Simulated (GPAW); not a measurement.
Crystal: SiC (Moissanite 3C).

```
CELL_PARAMETERS angstrom
0.00000 2.17900 2.17900
2.17900 0.00000 2.17900
2.17900 2.17900 0.00000
ATOMIC_POSITIONS crystal
Si 0.00000 0.00000 0.00000
C 0.75000 0.75000 0.75000
```

Base run:

| Quantity | Value |
| --- | --- |
| Program | GPAW 26.7.0 |
| Functional | M06-L |
| Potentials or basis | GPAW PAW data sets (gpaw-data 1.2.1) |
| Cutoff | 800 eV |
| Basis | pw |
| k mesh | 10 × 10 × 10 |
| Occupations | fermi-dirac, width 0.05 eV |
| Spin | no spin polarisation |

Its results: band gap on the k mesh 1.45 eV, indirect (least direct gap 4.78 eV); pressure -3.6 GPa.

The run is repeated on the same cell with these changes: functional from M06-L to r2SCAN; cutoff from 800 eV to 600 eV; k mesh from 10 × 10 × 10 to 8 × 8 × 8. What comes out?

Band gap on the k mesh 1.74 eV, indirect (least direct gap 5.08 eV); pressure 1.2 GPa.

Several settings changed at once, so the effect can't be laid on one alone.

Caveats: the PAW data sets were made with another functional, which shifts forces and pressure a little; the cutoff is short for stress and forces, so pressures can be off by a GPa or more (some runs).

Wall time of the runs with 2 atoms in the input: r2SCAN single point, 20 s; M06-L band structure, 2 min. They ran on one thread of Arm Neoverse V1. Each time covers all that its run computed. The hosts were shared with other jobs, which can slow a run.
